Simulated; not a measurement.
**Ta2C: element swaps in one structure**

Aim: put other elements on the sites of Ta2C (Ta → Nb; Ta → Mo), relax each crystal within the symmetry of the start, and see how size, gap and stability follow.

Method: DFT PBE, scalar-relativistic, plane waves, PAW.

1 further run of the same task is left out (set aside as unsound or not needed).

## Step 1: Starting point

The structure is trigonal, space group P-3m1 (No. 164). The conventional cell has a = 3.122 Å, b = 3.122 Å, c = 4.962 Å, α = 90.00°, β = 90.00°, γ = 120.00°. Ta (site symmetry 3m) has 3 C at 2.20 Å as nearest neighbours. Around C (site symmetry -3m) lie 6 Ta at 2.20 Å.

Coordinates:

```cif
data_structure
_symmetry_space_group_name_H-M 'P 1'
_symmetry_Int_Tables_number 1
_cell_length_a 3.1216
_cell_length_b 3.1216
_cell_length_c 4.9616
_cell_angle_alpha 90.000
_cell_angle_beta 90.000
_cell_angle_gamma 120.000
_cell_volume 41.87
loop_
_atom_site_label
_atom_site_type_symbol
_atom_site_fract_x
_atom_site_fract_y
_atom_site_fract_z
_atom_site_occupancy
Ta1 Ta 0.33333 0.66667 0.25289 1
Ta2 Ta 0.66667 0.33333 0.74711 1
C1 C 0.00000 0.00000 0.00000 1
```

This cell was relaxed beforehand with the same method: volume 13.96 Å³/atom, gap on the mesh none (metal).

## Step 2: The substitution Ta → Nb

The start of Nb2C: fractional positions of relaxed Ta2C, cell scaled by 0.980, a guess from tabulated radii.

## Step 3: Quick check of gap, pressure and forces (Nb2C)

The input, input.yaml:

```yaml
crystal:
  lattice:
    - [3.0604269435, 0.0, 0.0]
    - [-1.5302134718, 2.6504074795, 0.0]
    - [0.0, 0.0, 4.8643597234]
  atoms:
    - { symbol: Nb, position: [0.3333333333, 0.6666666667, 0.2528875996] }
    - { symbol: Nb, position: [0.6666666667, 0.3333333333, 0.7471124004] }
    - { symbol: C, position: [0.0, 0.0, 0.0] }
basis:
  ecutwfc: 420
kpoints:
  mp_grid: { grid: [6, 6, 4] }
hamiltonian:
  xc: pbe
scf:
  occupations: { method: gaussian, width: 0.1 }
output:
  forces: true
  stress: true
  eigenvalues: true
```

Command:

```console
$ dft run input.yaml --threads 1 --pin off --max-ram 1331MiB --backend cpu --events-out ev --progress --plain --runs-dir out
```

What it wrote, cut to the lines that bear on the results:

```text
Warning: RAYON_NUM_THREADS=1 ignored (pool sized by the plan → 1); use --threads N
[...]
Pseudopotentials: kind: paw
Pseudopotential: Nb, paw, valence charge 13, recommended cutoff 420 eV (normal), Nb.paw
Pseudopotential: C, paw, valence charge 4, recommended cutoff 420 eV (normal), C.paw
Functional definition: PBE
[...]
Crystal: 3 atoms, lattice volume = 39.457 Å³
Basis set: ecut = 420 eV, 761 PW (Γ), exchange–correlation on 48×48×72 points (8 copies of the dense FFT grid, shifted against one another)
Bands: 19, of which v1, the nominal top of the filled ones, is band 15 counted from 1 (14 counted from 0)
Symmetry: 12 space group operations
Space group: P-3m1 (ITA 164), of the structure as read, at distance tolerance 3.4e-5 Å
[...]
Free energy (F): -9356.867940 eV
[...]
E sigma→0 (E₀):  -9356.865034 eV
Entropy (-TS):   -0.005812 eV (-1.937 meV/atom)
Fermi energy:    18.549533 eV
[...]
--- Forces (eV/Å), atoms counted from 1 ---
  atom   1  Nb     0.00000000     0.00000000     0.43006095
  atom   2  Nb    -0.00000000    -0.00000000    -0.43006095
  atom   3  C      0.00000000     0.00000000     0.00000000
[...]
--- Stress (GPa, compression-positive) ---
       19.397853       0.000000       0.000000
        0.000000      19.397853       0.000000
        0.000000       0.000000      19.606061
  P = ⅓ Tr σ = 19.4673 GPa (194.673 kbar)
--- Band table (eV; the first three rows and the last of 24) ---
  k-point 0: bands = ["-36.2926", "-36.1030", "-12.9925", "-12.0016", "-12.0016", "-11.8566", "-11.8566", "-11.7769", "6.6119", "12.4193", "14.9376", "14.9376", "16.6662", "18.3286", "18.8042", "18.8042", "19.3489", "19.3489", "20.5490"]
[...]
```

Wall time 0.56 s (1 thread of an x86-64 CPU, shared host); peak memory 0.35 GiB.

The probe gives pressure 19.5 GPa, largest force 0.43 eV/Å, gap on this mesh none (metal). With stress or forces this large, a rough relaxation on a coarse mesh goes ahead of the careful one.

## Step 4: Rough relaxation on the coarse mesh (Nb2C)

Edit input.yaml of step 3 so:

```diff
@@ -12,3 +12,3 @@
 kpoints:
-  mp_grid: { grid: [6, 6, 4] }
+  mp_grid: { grid: [9, 9, 4] }
 hamiltonian:
@@ -21 +21,6 @@
   eigenvalues: true
+relax:
+  adjacent_minimum: "off"
+  f_tol: 0.05
+  max_steps: 60
+  cell: { stress_tol: 0.5 }
```

Command:

```console
$ dft run input.yaml --threads 1 --pin off --max-ram 1331MiB --backend cpu --events-out ev --progress --plain --runs-dir out
```

What it wrote:

```text
Warning: RAYON_NUM_THREADS=1 ignored (pool sized by the plan → 1); use --threads N
Engine: dft, x86_64-unknown-linux-gnu
[... 4 set-up lines as earlier in the session ...]
  parameter kappa = 0.804
  parameter beta = 0.06672455060314922
  exchange = pbe_x(kappa = kappa, mu = beta*pi^2/3)
  correlation = pbe_c(beta = beta)
Crystal: 3 atoms, lattice volume = 39.457 Å³
Basis set: ecut = 420 eV, 761 PW (Γ), exchange–correlation on 48×48×72 points (8 copies of the dense FFT grid, shifted against one another)
Bands: 19, of which v1, the nominal top of the filled ones, is band 15 counted from 1 (14 counted from 0)
[... 2 set-up lines as earlier in the session ...]
k-points: 43 of 324
Non-local potential: Nb, projectors of the file, l = 0: 3, l = 1: 2, l = 2: 2, l = 3: 1
Non-local potential: C, projectors of the file, l = 0: 2, l = 1: 2, l = 2: 1
PAW form: soft (Blöchl's): semilocal exchange-correlation on the pseudo side does not see the compensation charge
PAW one-centre angular grid: Nb, 590 points (default); XC on 64 Gauss nodes
PAW one-centre angular grid: C, 110 points (default); XC on 64 Gauss nodes
Initial density: superposition of atomic densities (neutral atoms: chi_scale 0, normalization atom), corrected by the library's trained network
Initial wavefunctions: pseudopotential atomic-orbital guess
Functional: x = pbe(κ = 0.804, μ = 0.2195149727645171), c = pbe(β = 0.06672455060314922)
SCF iter   1: F=—  HF=-9356.850160 eV  |F-HF|=—  |Δ(HF+E_count)|=         —  Δρ=6.90e-3  dr2=1.62e-2  ethr=1.77e-3  ⟨swp⟩=5.0  Hψ=3677  notcnv=0
preconditioner: auto → Kerker (q_TF=auto, 2.607 Å⁻¹)  [metal: Δε(μ)=0.046 eV  Ē_g=6.566 eV  σ=0.100 eV  W_gap=0.24  n_scr=10 (ndim 8)  ℏωp=22.1 eV  f_vac=0.000  D(μ)=1.78/eV (n_scr^D=22)]
SCF iter   2: F=—  HF=-9356.846880 eV  |F-HF|=—  |Δ(HF+E_count)|=   3.28e-3  Δρ=3.68e-3  dr2=4.67e-3  ethr=5.42e-5  ⟨swp⟩=1.1  Hψ=1173  notcnv=0
SCF iter   3: F=—  HF=-9356.845943 eV  |F-HF|=—  |Δ(HF+E_count)|=   9.37e-4  Δρ=5.68e-4  dr2=1.74e-4  ethr=1.56e-5  ⟨swp⟩=2.0  Hψ=1034  notcnv=0
SCF iter   4: F=—  HF=-9356.845907 eV  |F-HF|=—  |Δ(HF+E_count)|=   3.68e-5  Δρ=9.09e-5  dr2=2.01e-6  ethr=5.80e-7  ⟨swp⟩=2.2  Hψ=1119  notcnv=0
SCF iter   5: F=—  HF=-9356.845906 eV  |F-HF|=—  |Δ(HF+E_count)|=   8.03e-7  Δρ=1.97e-5  dr2=1.59e-7  ethr=6.70e-9  ⟨swp⟩=2.5  Hψ=1312  notcnv=0
SCF iter   6: F=-9356.845906 eV  HF=-9356.845906 eV  |F-HF|=2.39e-9  |Δ(HF+E_count)|=   2.32e-8  Δρ=3.87e-6  dr2=6.16e-9  ethr=3.33e-10  ⟨swp⟩=4.4  Hψ=2843  notcnv=0
SCF 1 converged in 6 iterations: F = -9356.845906 eV  dr2 = 6.16e-9
relax step   1: F+E_penalty+E_count = -9356.84590570 eV  Δ(F+E_penalty+E_count) = +0.000e0 eV  max|allowed force component| = 2.096e-1 eV/Å  Δτ_max = 0.0000 Å  P = +19.489 GPa  Ω = 39.457 Å³  (6 SCF iters, dr2 threshold 1.00e-7 eV, accepted)
Crystal: 3 atoms, lattice volume = 44.838 Å³
Basis set: ecut = 420 eV, 857 PW (Γ), exchange–correlation on 48×48×72 points (8 copies of the dense FFT grid, shifted against one another)
Initial density: handed on by an earlier stage of this run
Initial wavefunctions: those handed on with the density
iter 1 solved again at ethr=3.00e-4 eV; its pass at ethr=3.10e-3 eV (dr2=9.01e-2 eV) is discarded
SCF iter   1: F=—  HF=-9356.900469 eV  |F-HF|=—  |Δ(HF+E_count)|=         —  Δρ=1.51e-2  dr2=8.92e-2  ethr=3.00e-4  ⟨swp⟩=1.0  Hψ=5137  notcnv=0
preconditioner: auto → Kerker (q_TF=auto, 2.552 Å⁻¹)  [metal: Δε(μ)=0.006 eV  Ē_g=5.978 eV  σ=0.100 eV  W_gap=0.03  n_scr=10 (ndim 8)  ℏωp=20.7 eV  f_vac=0.000  D(μ)=1.57/eV (n_scr^D=10)]
SCF iter   2: F=—  HF=-9356.890324 eV  |F-HF|=—  |Δ(HF+E_count)|=   1.01e-2  Δρ=7.98e-3  dr2=2.26e-2  ethr=2.97e-4  ⟨swp⟩=2.0  Hψ=987  notcnv=0
SCF iter   3: F=—  HF=-9356.889575 eV  |F-HF|=—  |Δ(HF+E_count)|=   7.49e-4  Δρ=1.64e-3  dr2=1.56e-3  ethr=7.53e-5  ⟨swp⟩=2.0  Hψ=1015  notcnv=0
SCF iter   4: F=—  HF=-9356.889529 eV  |F-HF|=—  |Δ(HF+E_count)|=   4.63e-5  Δρ=2.51e-4  dr2=4.73e-5  ethr=5.21e-6  ⟨swp⟩=2.1  Hψ=981  notcnv=0
SCF iter   5: F=—  HF=-9356.889526 eV  |F-HF|=—  |Δ(HF+E_count)|=   3.04e-6  Δρ=6.99e-5  dr2=3.41e-6  ethr=1.58e-7  ⟨swp⟩=2.0  Hψ=1084  notcnv=0
SCF iter   6: F=-9356.889526 eV  HF=-9356.889526 eV  |F-HF|=7.44e-8  |Δ(HF+E_count)|=   5.35e-7  Δρ=1.62e-5  dr2=1.47e-7  ethr=1.00e-9  ⟨swp⟩=5.9  Hψ=3689  notcnv=0
SCF 2 converged in 6 iterations: F = -9356.889526 eV  dr2 = 1.47e-7
relax step   2: F+E_penalty+E_count = -9356.88952553 eV  Δ(F+E_penalty+E_count) = -4.362e-2 eV  max|allowed force component| = 1.003e0 eV/Å  Δτ_max = 0.0795 Å  P = -7.011 GPa  Ω = 44.838 Å³  energy of the carried Pulay correction = -5.053e-3 eV  (6 SCF iters, dr2 threshold 3.00e-7 eV, accepted)
Crystal: 3 atoms, lattice volume = 42.666 Å³
Basis set: ecut = 420 eV, 833 PW (Γ), exchange–correlation on 48×48×72 points (8 copies of the dense FFT grid, shifted against one another)
iter 1 solved again at ethr=4.33e-5 eV; its pass at ethr=3.10e-3 eV (dr2=1.30e-2 eV) is discarded
SCF iter   1: F=—  HF=-9357.005623 eV  |F-HF|=—  |Δ(HF+E_count)|=         —  Δρ=6.26e-3  dr2=1.31e-2  ethr=4.33e-5  ⟨swp⟩=1.0  Hψ=5124  notcnv=0
preconditioner: auto → Kerker (q_TF=auto, 2.573 Å⁻¹)  [metal: Δε(μ)=0.035 eV  Ē_g=6.217 eV  σ=0.100 eV  W_gap=0.19  n_scr=10 (ndim 8)  ℏωp=21.3 eV  f_vac=0.000  D(μ)=1.52/eV (n_scr^D=10)]
SCF iter   2: F=—  HF=-9357.004608 eV  |F-HF|=—  |Δ(HF+E_count)|=   1.02e-3  Δρ=3.67e-3  dr2=5.00e-3  ethr=4.33e-5  ⟨swp⟩=1.0  Hψ=818  notcnv=0
SCF iter   3: F=—  HF=-9357.004171 eV  |F-HF|=—  |Δ(HF+E_count)|=   4.36e-4  Δρ=5.28e-4  dr2=2.39e-4  ethr=1.67e-5  ⟨swp⟩=2.3  Hψ=1001  notcnv=0
SCF iter   4: F=—  HF=-9357.004139 eV  |F-HF|=—  |Δ(HF+E_count)|=   3.24e-5  Δρ=1.22e-4  dr2=7.98e-6  ethr=7.97e-7  ⟨swp⟩=2.0  Hψ=1049  notcnv=0
SCF iter   5: F=—  HF=-9357.004138 eV  |F-HF|=—  |Δ(HF+E_count)|=   1.32e-6  Δρ=2.57e-5  dr2=3.65e-7  ethr=2.66e-8  ⟨swp⟩=2.0  Hψ=1103  notcnv=0
SCF iter   6: F=-9357.004138 eV  HF=-9357.004138 eV  |F-HF|=6.84e-9  |Δ(HF+E_count)|=   5.65e-8  Δρ=5.29e-6  dr2=1.60e-8  ethr=1.00e-9  ⟨swp⟩=5.1  Hψ=3417  notcnv=0
SCF 3 converged in 6 iterations: F = -9357.004138 eV  dr2 = 1.60e-8
relax step   3: F+E_penalty+E_count = -9357.00413767 eV  Δ(F+E_penalty+E_count) = -1.146e-1 eV  max|allowed force component| = 5.244e-1 eV/Å  Δτ_max = 0.0418 Å  P = +0.712 GPa  Ω = 42.666 Å³  energy of the carried Pulay correction = -3.093e-3 eV  (6 SCF iters, dr2 threshold 3.00e-7 eV, accepted)
Crystal: 3 atoms, lattice volume = 42.637 Å³
iter 1 solved again at ethr=4.19e-5 eV; its pass at ethr=3.10e-3 eV (dr2=1.26e-2 eV) is discarded
SCF iter   1: F=—  HF=-9357.016408 eV  |F-HF|=—  |Δ(HF+E_count)|=         —  Δρ=3.78e-3  dr2=1.22e-2  ethr=4.19e-5  ⟨swp⟩=1.9  Hψ=4892  notcnv=0
preconditioner: auto → Kerker (q_TF=auto, 2.573 Å⁻¹)  [metal: Δε(μ)=0.042 eV  Ē_g=6.155 eV  σ=0.100 eV  W_gap=0.23  n_scr=10 (ndim 8)  ℏωp=21.3 eV  f_vac=0.000  D(μ)=1.65/eV (n_scr^D=22)]
SCF iter   2: F=—  HF=-9357.014915 eV  |F-HF|=—  |Δ(HF+E_count)|=   1.49e-3  Δρ=1.83e-3  dr2=3.25e-3  ethr=4.05e-5  ⟨swp⟩=1.8  Hψ=879  notcnv=0
SCF iter   3: F=—  HF=-9357.014250 eV  |F-HF|=—  |Δ(HF+E_count)|=   6.65e-4  Δρ=4.70e-4  dr2=3.13e-4  ethr=1.08e-5  ⟨swp⟩=2.0  Hψ=952  notcnv=0
SCF iter   4: F=—  HF=-9357.014171 eV  |F-HF|=—  |Δ(HF+E_count)|=   7.93e-5  Δρ=1.35e-4  dr2=7.74e-6  ethr=1.04e-6  ⟨swp⟩=2.0  Hψ=1105  notcnv=0
SCF iter   5: F=—  HF=-9357.014166 eV  |F-HF|=—  |Δ(HF+E_count)|=   4.08e-6  Δρ=2.77e-5  dr2=3.38e-7  ethr=2.58e-8  ⟨swp⟩=2.0  Hψ=1118  notcnv=0
SCF iter   6: F=-9357.014166 eV  HF=-9357.014166 eV  |F-HF|=2.05e-8  |Δ(HF+E_count)|=   5.60e-8  Δρ=7.53e-6  dr2=3.17e-8  ethr=1.00e-9  ⟨swp⟩=4.3  Hψ=2780  notcnv=0
the search or the solves at the SCF's close seem to have found levels that the self-consistency loop had missed (the run counts 1). By its estimate they hold under 1e-12 electrons; where the run keeps them, the occupations were computed again with them
SCF 4 converged in 6 iterations: F = -9357.014166 eV  dr2 = 3.17e-8
relax step   4: F+E_penalty+E_count = -9357.01416642 eV  Δ(F+E_penalty+E_count) = -1.003e-2 eV  max|allowed force component| = 4.001e-3 eV/Å  Δτ_max = 0.0188 Å  P = -0.570 GPa  Ω = 42.637 Å³  energy of the carried Pulay correction = -3.066e-3 eV  (6 SCF iters, dr2 threshold 3.00e-7 eV, accepted)
Crystal: 3 atoms, lattice volume = 42.540 Å³
iter 1 solved again at ethr=4.29e-7 eV; its pass at ethr=3.10e-3 eV (dr2=1.29e-4 eV) is discarded
SCF iter   1: F=—  HF=-9357.014920 eV  |F-HF|=—  |Δ(HF+E_count)|=         —  Δρ=3.87e-4  dr2=1.13e-4  ethr=4.29e-7  ⟨swp⟩=2.1  Hψ=4887  notcnv=0
preconditioner: auto → Kerker (q_TF=auto, 2.574 Å⁻¹)  [metal: Δε(μ)=0.052 eV  Ē_g=6.188 eV  σ=0.100 eV  W_gap=0.28  n_scr=10 (ndim 8)  ℏωp=21.3 eV  f_vac=0.000  D(μ)=1.75/eV (n_scr^D=22)]
SCF iter   2: F=—  HF=-9357.014903 eV  |F-HF|=—  |Δ(HF+E_count)|=   1.70e-5  Δρ=1.84e-4  dr2=2.67e-5  ethr=3.76e-7  ⟨swp⟩=2.0  Hψ=954  notcnv=0
SCF iter   3: F=—  HF=-9357.014898 eV  |F-HF|=—  |Δ(HF+E_count)|=   4.90e-6  Δρ=3.70e-5  dr2=1.40e-6  ethr=8.88e-8  ⟨swp⟩=2.0  Hψ=1018  notcnv=0
iter 4 did not close the SCF: its close was put off for the readings that it lacked (scf_convergence_deferred on its scf_iter line)
SCF iter   4: F=-9357.014897 eV  HF=-9357.014897 eV  |F-HF|=2.23e-8  |Δ(HF+E_count)|=   3.35e-7  Δρ=8.64e-6  dr2=3.71e-8  ethr=4.65e-9  ⟨swp⟩=2.0  Hψ=1066  notcnv=0
iter 5 did not close the SCF: its close was put off for the readings that it lacked (scf_convergence_deferred on its scf_iter line)
SCF iter   5: F=-9357.014897 eV  HF=-9357.014897 eV  |F-HF|=8.75e-10  |Δ(HF+E_count)|=   1.30e-8  Δρ=1.96e-6  dr2=1.96e-9  ethr=1.24e-10  ⟨swp⟩=2.0  Hψ=1113  notcnv=0
SCF iter   6: F=-9357.014897 eV  HF=-9357.014897 eV  |F-HF|=4.00e-11  |Δ(HF+E_count)|=  4.53e-10  Δρ=4.47e-7  dr2=7.91e-11  ethr=6.53e-12  ⟨swp⟩=1.1  Hψ=2257  notcnv=0
SCF 5 converged in 6 iterations: F = -9357.014897 eV  dr2 = 7.91e-11
relax step   5: F+E_penalty+E_count = -9357.01489732 eV  Δ(F+E_penalty+E_count) = -7.309e-4 eV  max|allowed force component| = 1.181e-2 eV/Å  Δτ_max = 0.0006 Å  P = -0.053 GPa  Ω = 42.540 Å³  energy of the carried Pulay correction = -2.976e-3 eV  (6 SCF iters, dr2 threshold 3.00e-7 eV, accepted)
Initial wavefunctions: pseudopotential atomic-orbital guess (no wavefunctions were taken with the density)
iter 1 solved again at ethr=2.26e-7 eV; its pass at ethr=3.10e-3 eV (dr2=6.77e-5 eV) is discarded
SCF iter   1: F=—  HF=-9357.018691 eV  |F-HF|=—  |Δ(HF+E_count)|=         —  Δρ=2.89e-4  dr2=6.71e-6  ethr=2.26e-7  ⟨swp⟩=3.0  Hψ=5517  notcnv=0
preconditioner: auto → Kerker (q_TF=auto, 2.574 Å⁻¹)  [metal: Δε(μ)=0.052 eV  Ē_g=6.186 eV  σ=0.100 eV  W_gap=0.28  n_scr=10 (ndim 8)  ℏωp=21.3 eV  f_vac=0.000  D(μ)=1.74/eV (n_scr^D=22)]
SCF iter   2: F=—  HF=-9357.018698 eV  |F-HF|=—  |Δ(HF+E_count)|=   7.62e-6  Δρ=1.52e-4  dr2=1.41e-6  ethr=2.24e-8  ⟨swp⟩=2.0  Hψ=990  notcnv=0
SCF iter   3: F=—  HF=-9357.018699 eV  |F-HF|=—  |Δ(HF+E_count)|=   9.41e-7  Δρ=1.76e-5  dr2=3.04e-8  ethr=4.69e-9  ⟨swp⟩=2.1  Hψ=1047  notcnv=0
iter 4 did not close the SCF: its close was put off for the readings that it lacked (scf_convergence_deferred on its scf_iter line)
SCF iter   4: F=-9357.018699 eV  HF=-9357.018699 eV  |F-HF|=6.37e-11  |Δ(HF+E_count)|=   3.51e-8  Δρ=7.55e-7  dr2=1.92e-10  ethr=1.01e-10  ⟨swp⟩=2.0  Hψ=1050  notcnv=0
iter 5 did not close the SCF: its close was put off for the readings that it lacked (scf_convergence_deferred on its scf_iter line)
SCF iter   5: F=-9357.018699 eV  HF=-9357.018699 eV  |F-HF|=1.82e-12  |Δ(HF+E_count)|=  2.73e-11  Δρ=1.28e-7  dr2=7.15e-12  ethr=1.00e-12  ⟨swp⟩=2.9  Hψ=1362  notcnv=0
SCF iter   6: F=-9357.018699 eV  HF=-9357.018699 eV  |F-HF|=1.82e-12  |Δ(HF+E_count)|=    0.00e0  Δρ=2.41e-8  dr2=2.78e-13  ethr=1.00e-12  ⟨swp⟩=1.0  Hψ=1807  notcnv=0
SCF 6 converged in 6 iterations: F = -9357.018699 eV  dr2 = 2.78e-13
relax step   6: F+E_penalty+E_count = -9357.01869914 eV  Δ(F+E_penalty+E_count) = -3.802e-3 eV  max|allowed force component| = 1.110e-2 eV/Å  Δτ_max = 0.0000 Å  P = +0.033 GPa  Ω = 42.540 Å³  stress off target by 1.46e-1 GPa  SCF on the basis re-selected at this cell (its energy is not comparable with the rows above)  (6 SCF iters)
basis re-selected at this cell: Δ(F+E_penalty+E_count) = -3.802e-3 eV, ΔP = +0.087 GPa vs the last step (what re-selecting the basis moved, of the pressure what is left beyond the Pulay correction that the steps carried, after the strain that the cell walked since its last selection, with what the two solves' SCF thresholds leave and, on support functions, any second-order correction that the steps lacked; it is no measure of the basis error at this ecutwfc). This SCF's stress stands 1.46e-1 GPa from its target on what of the cell is left free (relax.cell.stress_tol is 5.00e-1 GPa) and its largest allowed force component is 1.11e-2 eV/Å (relax.f_tol is 5.00e-2 eV/Å): within both
SCF converged after 6 iterations
Free energy (F): -9357.018699 eV
Harris-Foulkes:  -9357.018699 eV  (|F-HF|=1.82e-12)
Internal energy: -9357.009981 eV  (E = F + TS)
E sigma→0 (E₀):  -9357.014340 eV
Entropy (-TS):   -0.008718 eV (-2.906 meV/atom)
Fermi energy:    16.915013 eV
--- Per-component energies (eV) ---
  E_band       = -137.471680
  E_kinetic    = 876.444359
  E_local      = -1522.330348  (includes V_loc(G=0)·N_el)
  E_nonlocal   = 262.128781
  E_hartree    = 476.234108
  E_xc         = -400.157388
  E_vxc        = -486.811768  (∫ρ·V_xc dr)
  E_paw        = -6244.201000  (= ΣΔE_a)
  E_vpaw       = -219.370943  (= ΣTr[D̂ρ^β])
  E_aug_tail   = 0.000018  (compensation charges beyond the density's cutoff)
  E_ewald      = -2805.128512
  E_smearing   = -0.008718  (= −TS)
  E_closure    = 0.000000  (closes the sum)
  Σ components = -9357.018699   (vs F -9357.018699, Δ=0.00e0)
--- Forces (eV/Å), atoms counted from 1 ---
  atom   1  Nb     0.00000000    -0.00000000     0.01109559
  atom   2  Nb    -0.00000000     0.00000000    -0.01109559
  atom   3  C      0.00000000     0.00000000     0.00000000
  max |Σ_I F_I| component: 3.47e-18 eV/Å
--- Stress (GPa, compression-positive) ---
        0.122890       0.000000      -0.000000
        0.000000       0.122890       0.000000
       -0.000000       0.000000      -0.146071
  P = ⅓ Tr σ = 0.0332 GPa (0.332 kbar)
--- Band table (eV; the first three rows and the last of 43) ---
  k-point 0: bands = ["-37.9801", "-37.8430", "-14.5052", "-13.7492", "-13.7492", "-13.6348", "-13.6348", "-13.5597", "5.2806", "11.2002", "13.5504", "13.5504", "14.9988", "16.8428", "17.2554", "17.2554", "17.7527", "17.7527", "18.9534"]
  k-point 1: bands = ["-37.9606", "-37.8631", "-14.3778", "-13.7325", "-13.7325", "-13.7021", "-13.6517", "-13.6517", "5.4385", "11.0188", "13.4371", "13.4371", "15.1513", "16.3940", "16.8819", "16.8819", "18.3157", "18.3157", "19.4857"]
  k-point 2: bands = ["-37.9196", "-37.9045", "-14.1197", "-13.9751", "-13.6924", "-13.6924", "-13.6919", "-13.6919", "5.6079", "10.8158", "13.3373", "13.3373", "15.5356", "15.8234", "16.6078", "16.6078", "19.2127", "19.2127", "19.7213"]
  k-point 42: bands = ["-37.8279", "-37.8279", "-14.3012", "-14.3012", "-14.1969", "-14.1169", "-13.7174", "-13.7174", "6.4217", "12.0363", "12.0363", "13.2889", "15.6840", "16.1526", "16.1526", "17.8812", "18.9350", "18.9350", "21.3947"]
--- Relaxed structure (5 steps of the walk, 5 accepted, 1 SCFs on fresh bases) ---
  F+E_penalty+E_count = -9357.01869914 eV   max|allowed force component| = 1.110e-2 eV/Å   (the final SCF, on the basis selected at the relaxed cell)
  cell:  # Å, volume = 42.5395 Å³
    - [3.137400431077367, 2.9593615724817946e-11, 1.501596479162916e-17]
    - [-1.5687002155643122, 2.7170684751424523, -1.0010643194455785e-17]
    - [2.386694918355257e-17, -4.593196511786307e-18, 4.990246133242698]
  atoms:
    - { symbol: Nb, position: [0.33333333333333326, 0.6666666666666666, 0.2491081554340835] }
    - { symbol: Nb, position: [0.6666666666666666, 0.3333333333333333, 0.7508918445659165] }
    - { symbol: C, position: [1.0041178119629538e-34, -9.285026938584798e-35, 9.509842060031981e-19] }
```

It took 4.7 s on 1 thread of an x86-64 CPU, shared host; peak memory 0.4 GiB.

Relaxation path:

```
step  E - E(step 1) (eV/cell)  largest force component (eV/Å)  pressure (GPa)  volume (Å³)
   1                   0.0000                          0.2096           19.49        39.46
   2                  -0.0436                          1.0031           -7.01        44.84
   3                  -0.1582                          0.5244            0.71        42.67
   4                  -0.1683                          0.0040           -0.57        42.64
   5                  -0.1690                          0.0118           -0.05        42.54
   6                  -0.1728                          0.0111            0.03        42.54
```

Step 1 is the start. Step 6 repeats the geometry before it on a plane-wave basis chosen anew for that cell, so its energy need not be comparable with the rows above.

|  | before | after | change |
| --- | --- | --- | --- |
| a (Å) | 3.060 | 3.137 | +2.5 % |
| b (Å) | 3.060 | 3.137 | +2.5 % |
| c (Å) | 4.864 | 4.990 | +2.6 % |
| volume (Å³/atom) | 13.15 | 14.18 | +7.8 % |
| shortest distance (Å) | 2.153 | 2.197 | +2.0 % |
| space group (0.01 Å) | P-3m1 | P-3m1 | same |

Forces and stress were held to the start's 12 operations: a distortion of lower symmetry was not tested.

(Continued in part 2 of 3.)
